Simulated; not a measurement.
# CuCl2 (C2/m)

Computed with DFT PBE+D3(BJ), scalar-relativistic, plane waves, PAW.

Plane waves to 420 eV, a k mesh through Γ of 12×12×6 on the computed 3-atom cell and Gaussian smearing (0.01 eV); collinear spin from starting moments 0.57 0.21 0.21 μB.

The structure is relaxed at this level of theory with its symmetry kept. Whether it is the stable form of this composition wasn't checked.

The structure is monoclinic, space group C2/m (No. 12). The conventional cell has a = 6.870 Å, b = 3.316 Å, c = 6.574 Å, α = 90.00°, β = 119.48°, γ = 90.00°. Around Cu (site symmetry 2/m) lie 4 Cl at 2.28 Å. Around Cl (site symmetry m) lie 2 Cu at 2.28 Å.

- Volume per atom: 21.73 Å³
- Kohn–Sham band gap: 0.08 eV
- Löwdin character of the top 1 eV of the valence band: Cl 3p 55 %, Cu 3d 43 %
- Löwdin character of the lowest 1 eV of the conduction band: Cl 3p 52 %, Cu 3d 46 %
- Bader charges (e): Cu (1 in the cell) 0.90, Cl (2 in the cell) -0.45
- Total moment: 1.00 μB per cell
- Site moments (μB; atoms counted from 1 over the whole cell): Cu (atom 1) 0.52, Cl (atom 2) 0.19, Cl (atom 3) 0.19

Only this magnetic start was tried.

The run behind this (3 atoms in its input, 3 SCF iterations) took 75 s (wall time) on one thread (processor not recorded). The program was a development build.
